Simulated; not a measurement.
## SbSBr, one structure, two calculations

Cell: an entry of the Crystallography Open Database (COD) whose atoms were relaxed with PBE, the cell held.

```xyz
12
Lattice="8.2600 0.0000 0.0000 0.0000 3.9700 0.0000 0.0000 0.0000 9.7900" Properties=species:S:1:pos:R:3 pbc="T T T"
Sb    1.0017    0.9925    8.4857
Sb    7.2583    2.9775    1.3043
Sb    5.1317    0.9925    6.1993
Sb    3.1283    2.9775    3.5907
S     6.9035    0.9925    9.3351
S     1.3565    2.9775    0.4549
S     2.7735    0.9925    5.3499
S     5.4865    2.9775    4.4401
Br    4.2555    0.9925    1.7355
Br    4.0045    2.9775    8.0545
Br    0.1255    0.9925    3.1595
Br    8.1345    2.9775    6.6305
```

Atom numbers follow the list; atoms alike are taken as one site, whose name carries the number of the first.

First run. Method: Kohn–Sham DFT, PBE, plane waves and PAW, scalar-relativistic, 420 eV cutoff, Γ-centred 4×7×3 k-points, Fermi–Dirac smearing 0.02 eV.

```
site  atom  V_zz (10²¹ V/m²)     η
  Sb     1            -19.57  0.15
   S     5              5.66  0.97
  Br     9             -21.1  0.39
```

Second run. The same atoms and settings, except that the functional is r2SCAN and the cutoff is 500 eV.

Problem. Given the first result, estimate the second.

Solution. 

```tsv
site	atom	V_zz	η	change of V_zz
Sb	1	-21.6	0.16	-2.01
S	5	5.95	1.00	+0.29
Br	9	-21.1	0.38	+0.06
```

The largest change of V_zz is on Sb, from -19.57 to -21.6. In per cent, |V_zz| changes by +10 on Sb, +5 on S, 0 on Br (all sites that start above 0.5).

Without spin–orbit coupling (the program notes it for Sb) the gradients can shift by some per cent, and by up to a factor of two, as the program warns. With these PAW files V_zz is typically within 2 to 3 % of all-electron values, but misses above 10 % occur on Sb.

Time and hardware: of two timed runs behind this (inputs of 12 atoms), the shorter needed 88 s of wall time and the longer 1.8 min, on one thread of Arm Neoverse V1. Launch command: `dft run input.yaml --threads 1 --pin off --max-ram 2560MiB --backend cpu --events-out ev --progress --plain --runs-dir out`. The hosts were shared, and the program was a development build.
